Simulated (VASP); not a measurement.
A run of VASP 6.6.1 is set up as follows.

Contents of INCAR:

```
  PREC = Accurate
  ENCUT = 520
  EDIFF = 1E-6
  ISMEAR = -1
  SIGMA = 0.05
  LREAL = False
  LASPH = True
  NELM = 100
  ALGO = Normal
  ISIF = 2
  LWAVE = False
  LCHARG = False
  GGA = PE
  NBANDS = 16
```

The input KPOINTS:

```
regular mesh
0
Gamma
  10 10 10
```

Contents of POSCAR:

```
SnP
1.0
   -1.8943885283      1.8943885283      2.9940220104
    1.8943885283     -1.8943885283      2.9940220104
    1.8943885283      1.8943885283     -2.9940220104
Sn P
1 1
Direct
    0.0006089000      0.0006089000      0.0000000000
    0.5713921000      0.5713921000      0.0000000000
```

Potentials or basis: VASP PAW PBE potentials, release 64 (Sn_d, P).

Run with:

```sh
$ cat potpaw_PBE.64/Sn_d/POTCAR potpaw_PBE.64/P/POTCAR > POTCAR
$ mpirun -np 1 vasp_std > vasp.out
```

Predict the pressure.

4.8 GPa.

What does it give for the largest force?

0.239 eV/Å.

Estimate the band gap on the k mesh.

none (metal or under the smearing width).

Forces on the atoms (eV/Å):
```
Sn   0.000  0.000  0.239
P    0.000  0.000 -0.239
```

Time and hardware: the PBE single point behind this (2 atoms in its input) took 52 s of wall time on one MPI rank of Intel Xeon Platinum 8559C (Emerald Rapids). The host was shared with other jobs, which can slow a run.
